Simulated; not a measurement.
RbLiS: reading a single point

```xyz
6
Lattice="4.4267 0.0000 0.0000 0.0000 4.4267 0.0000 0.0000 0.0000 7.2593" Properties=species:S:1:pos:R:3 pbc="T T T"
Li    0.0000    0.0000    0.0000
Li    2.2133    2.2133    0.0000
S     0.0000    2.2133    1.3052
S     2.2133    0.0000    5.9541
Rb    0.0000    2.2133    4.7737
Rb    2.2133    0.0000    2.4856
```

The numbers come from plane-wave PAW DFT: r2SCAN, no spin polarisation, 500 eV, 6×6×4 Γ-centred k points, fermi-dirac occupations (width 0.1 eV). Nothing was relaxed.

**Forces.** The largest is on S3 (and as large on other atoms): 0.14 eV/Å, components (0.00, 0.00, -0.14). It makes 59° with the line to a nearest neighbour, Li1 at 2.57 Å.
**Stress.** The pressure is -0.3 GPa (compression positive), so with the atoms held at these fractions the cell is close to zero pressure.
**Charges.** Bader charges in e: Rb +0.76, Li +0.88, S -1.65. In the mean Li gives up most and S takes most.
**Electronic structure.** The gap is 3.45 eV, indirect (the least direct gap found is 3.52 eV). A semilocal functional usually gives too small a gap.
**Contacts.** Li–S at 2.57 Å: least valence density 0.10 e/Å³ and ELF 0.03 there, a closed-shell (ionic or weak) contact. Rb–Li at 3.33 Å: least valence density 0.03 e/Å³ and ELF 0.02 there, so no covalent bond. Rb–S at 3.35 Å: least valence density 0.09 e/Å³ and ELF 0.06 there, a closed-shell (ionic or weak) contact. Both are smooth PAW fields, read partly inside the augmentation spheres.

Origin: a database entry at a rescaled volume.

The run behind this (6 atoms in its input) needed 37 s of wall time on one thread (processor not recorded). Launch command: `dft run input.yaml --threads 1 --pin off --max-ram 2560MiB --backend cpu --events-out ev --progress --plain --runs-dir out`. The program was a development build.
